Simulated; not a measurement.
Gradients around a point defect in MgF2 with indium replacing Mg

Defect: indium replacing Mg, cell charge +1, 24 atoms; a supercell of MgF2 (space group Pa-3) built from a Materials Project structure (computed, not necessarily an observed phase), with all atoms left at the host's positions.

```cif
data_Mg7InF16
_symmetry_space_group_name_H-M 'R-3:H'
_symmetry_Int_Tables_number 148
_cell_length_a 7.0885
_cell_length_b 7.0885
_cell_length_c 17.3633
_cell_angle_alpha 90.000
_cell_angle_beta 90.000
_cell_angle_gamma 120.000
loop_
_atom_site_label
_atom_site_type_symbol
_atom_site_symmetry_multiplicity
_atom_site_Wyckoff_symbol
_atom_site_fract_x
_atom_site_fract_y
_atom_site_fract_z
In In 3 b 0.3333 0.6667 0.1667
Mg2 Mg 3 a 0.0000 0.0000 0.0000
Mg3 Mg 9 d 0.8333 0.6667 0.1667
Mg4 Mg 9 e 0.5000 0.0000 0.0000
F9 F 6 c 0.3333 0.6667 0.9967
F10 F 6 c 0.6667 0.3333 0.1634
F11 F 18 f 0.6199 0.5600 0.8900
F12 F 18 f 0.9532 0.2266 0.0567
```

One atom of each set is listed; the run and its k-mesh use a cell of 24 atoms with edges of 7.09, 7.09, 7.09 Å.

Method: Kohn–Sham DFT, PBE, plane waves and PAW, scalar-relativistic, 420 eV cutoff, Γ-centred 3×3×3 k-points, Fermi–Dirac smearing 0.01 eV, cell charge +1.

Conventions: |V_zz| ≥ |V_yy| ≥ |V_xx|, η = (V_xx − V_yy)/V_zz, C_Q = eQV_zz/h.

Moments used: Q(115In) = 772.0 mb; Q(25Mg) = 199.4 mb. A dash for C_Q marks nuclei without such a moment.

The last gradient column comes from a run on the pure host: its own cell of 12 atoms at the same lattice, PBE, 6×6×6 k-points, atoms as given. Small differences can come from the two k-meshes.

Question: What gradients do the nuclei at and around the defect feel?

Answer: The run is not spin-polarised.

```json
{"site": "In", "atoms alike": "1", "distance (Å)": "0.00", "V_zz (10²¹ V/m²)": "10.33", "η": "0.00", "C_Q (MHz)": "193", "V_zz (η) in the pure host": "Mg 1.33 (0.00)"}
{"site": "F11", "atoms alike": "6", "distance (Å)": "2.05", "V_zz (10²¹ V/m²)": "-6.98", "η": "0.89", "C_Q (MHz)": "–", "V_zz (η) in the pure host": "-5.09 (0.00)"}
{"site": "F9", "atoms alike": "2", "distance (Å)": "2.95", "V_zz (10²¹ V/m²)": "-4.19", "η": "0.00", "C_Q (MHz)": "–", "V_zz (η) in the pure host": "-5.09 (0.00)"}
{"site": "F12", "atoms alike": "6", "distance (Å)": "3.50", "V_zz (10²¹ V/m²)": "-4.82", "η": "0.04", "C_Q (MHz)": "–", "V_zz (η) in the pure host": "-5.09 (0.00)"}
{"site": "Mg3", "atoms alike": "3", "distance (Å)": "3.54", "V_zz (10²¹ V/m²)": "1.41", "η": "0.35", "C_Q (MHz)": "6.80", "V_zz (η) in the pure host": "1.33 (0.00)"}
{"site": "Mg4", "atoms alike": "3", "distance (Å)": "3.54", "V_zz (10²¹ V/m²)": "1.34", "η": "0.38", "C_Q (MHz)": "6.48", "V_zz (η) in the pure host": "1.33 (0.00)"}
{"site": "F10", "atoms alike": "2", "distance (Å)": "4.09", "V_zz (10²¹ V/m²)": "-5.46", "η": "0.00", "C_Q (MHz)": "–", "V_zz (η) in the pure host": "-5.09 (0.00)"}
{"site": "Mg2", "atoms alike": "1", "distance (Å)": "5.01", "V_zz (10²¹ V/m²)": "1.30", "η": "0.00", "C_Q (MHz)": "6.28", "V_zz (η) in the pure host": "1.33 (0.00)"}
```

Against the pure host, among the host's own atoms, the gradient tensor moves most on F11 at 2.05 Å, by 4.05 along its most changed direction (V_zz from -5.09 to -6.98); on Mg2, the farthest listed (5.01 Å), it moves by 0.03.

The impurity has 6 F at 2.05 Å.

The defect repeats with the cell of 24 atoms, so it feels its images. Mg3, Mg4, F10 and Mg2 lie about as near to a second image as to the first, so V_zz and η there (zeros too) aren't those beside a lone defect. A uniform background compensates the cell's charge. Without spin–orbit coupling (the program notes it for In) the gradients can shift by some per cent, and by up to a factor of two, as the program warns. The cell keeps the host's lattice, and with the defect in it the PBE pressure is 6 GPa (in a charged cell this depends on the convention for the mean potential). The neighbours have not yet relaxed around the defect (largest force 0.90 eV/Å), and relaxing can change the values around it severalfold. Where η is near 1 the sign of V_zz means little.

Timing: of two timed runs behind this (inputs of 12 to 24 atoms), the shorter needed 12 s of wall time and the longer 14 s, on one thread of Arm Neoverse V2 or Intel Xeon Platinum 8488C (Sapphire Rapids). Launch command: `dft run input.yaml --threads 1 --pin off --max-ram 3072MiB --backend cpu --events-out ev --progress --plain --runs-dir out`. The machines were shared with other jobs. The program was a development build.
